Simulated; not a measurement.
NiS: levels along high-symmetry lines

```
CELL_PARAMETERS angstrom
3.43867 0.00000 0.00000
-1.71934 2.97798 0.00000
0.00000 0.00000 5.18159
ATOMIC_POSITIONS crystal
Ni 0.00000 0.00000 0.50000
Ni 0.00000 0.00000 0.00000
S 0.33333 0.66667 0.75000
S 0.66667 0.33333 0.25000
```

Atoms are numbered in the order listed.

Conventional cell: a = 3.439 Å, b = 3.439 Å, c = 5.182 Å, α = 90.00°, β = 90.00°, γ = 120.00°. Around Ni (atom 1) lie 6 S at 2.37 Å and 2 Ni at 2.59 Å. S (atom 3) has 6 Ni at 2.37 Å as nearest neighbours.

Structure from Materials Project entry mp-594 (possibly hypothetical), not relaxed further.

Spin polarisation is left out, and whether a magnetic state lies lower isn't shown here.

Computed with an electronic-structure code, DFT, r2SCAN, all-electron LAPW, scalar-relativistic.

Settings: a Γ-centred 14×14×8 k mesh, Fermi–Dirac smearing of 0.08 eV, basis error target 1 meV/atom, no spin polarisation.

Points in fractions of the reciprocal vectors of this cell: Γ (0, 0, 0), M (0.5, 0, 0), K (0.333, 0.333, 0), A (0, 0, 0.5), L (0.5, 0, 0.5), H (0.333, 0.333, 0.5). The path joins them by straight lines in the order Γ–M–K–Γ–A–L–H–A–L; legs that retrace an earlier one aren't tabulated. Energies are in eV from the Fermi level.

(1) Metal or insulator at this level of theory?

(2) Tabulate bands 29 to 35, counted from the lowest band of the run, along the path.

Answers

(1) No gap opens: metallic or semimetallic.

(2) 
| k (1/Å) | point | band 29 | band 30 | band 31 | band 32 | band 33 | band 34 | band 35 |
| --- | --- | --- | --- | --- | --- | --- | --- | --- |
| 0.00 | Γ | -1.55 | -1.55 | -0.89 | -0.51 | 1.57 | 1.57 | 3.82 |
| 0.26 |  | -1.66 | -1.56 | -0.56 | -0.25 | 0.88 | 1.46 | 4.78 |
| 0.53 |  | -1.65 | -1.58 | -0.75 | -0.04 | 0.51 | 1.45 | 5.08 |
| 0.79 |  | -1.84 | -1.60 | -1.17 | -0.57 | 0.71 | 1.61 | 4.84 |
| 1.05 | M | -1.85 | -1.61 | -1.47 | -0.69 | 0.67 | 1.70 | 4.96 |
| 1.21 |  | -1.78 | -1.62 | -1.48 | -0.61 | 0.57 | 1.30 | 4.71 |
| 1.36 |  | -1.66 | -1.55 | -1.52 | -0.44 | 0.25 | 0.61 | 3.89 |
| 1.51 |  | -1.70 | -1.57 | -1.21 | -0.27 | -0.24 | 0.08 | 3.39 |
| 1.66 | K | -1.74 | -1.59 | -0.77 | -0.77 | -0.16 | -0.16 | 3.24 |
| 1.97 |  | -1.69 | -1.67 | -1.14 | 0.02 | 0.03 | 0.18 | 3.81 |
| 2.27 |  | -1.62 | -1.61 | -0.79 | 0.38 | 0.52 | 0.56 | 5.54 |
| 2.58 |  | -1.62 | -1.57 | -0.57 | -0.11 | 0.86 | 1.27 | 5.09 |
| 2.88 | Γ | -1.55 | -1.55 | -0.89 | -0.51 | 1.57 | 1.57 | 3.82 |
| 3.03 |  | -1.21 | -1.21 | -1.16 | -0.63 | 1.51 | 1.51 | 3.98 |
| 3.19 |  | -1.69 | -0.95 | -0.59 | -0.59 | 1.33 | 1.33 | 4.42 |
| 3.34 |  | -1.91 | -1.35 | 0.03 | 0.03 | 1.02 | 1.02 | 5.05 |
| 3.49 | A | -1.72 | -1.72 | 0.58 | 0.58 | 0.58 | 0.58 | 5.70 |
| 3.75 |  | -1.49 | -1.49 | 0.06 | 0.06 | 0.46 | 0.46 | 6.11 |
| 4.02 |  | -1.28 | -1.28 | -0.37 | -0.37 | 0.15 | 0.15 | 5.22 |
| 4.28 |  | -1.62 | -1.62 | -0.19 | -0.19 | 0.14 | 0.14 | 4.36 |
| 4.54 | L | -1.78 | -1.78 | -0.36 | -0.36 | 0.48 | 0.48 | 3.99 |
| 4.70 |  | -1.81 | -1.81 | -0.63 | -0.63 | 0.76 | 0.76 | 4.26 |
| 4.85 |  | -1.77 | -1.77 | -0.97 | -0.97 | 1.13 | 1.13 | 4.94 |
| 5.00 |  | -1.62 | -1.62 | -1.21 | -1.21 | 1.37 | 1.37 | 5.68 |
| 5.15 | H | -1.46 | -1.46 | -1.37 | -1.37 | 1.47 | 1.47 | 6.12 |
| 5.46 |  | -1.83 | -1.83 | -1.04 | -1.04 | 1.06 | 1.06 | 5.80 |
| 5.76 |  | -1.31 | -1.31 | -0.78 | -0.78 | 0.40 | 0.40 | 5.87 |
| 6.07 |  | -1.42 | -1.42 | -0.09 | -0.09 | 0.43 | 0.43 | 6.25 |
| 6.37 | A | -1.72 | -1.72 | 0.58 | 0.58 | 0.58 | 0.58 | 5.70 |

Timing: the run behind this (4 atoms in its input) took 2.3 min of wall time on one thread (processor not recorded). The program was a development build.
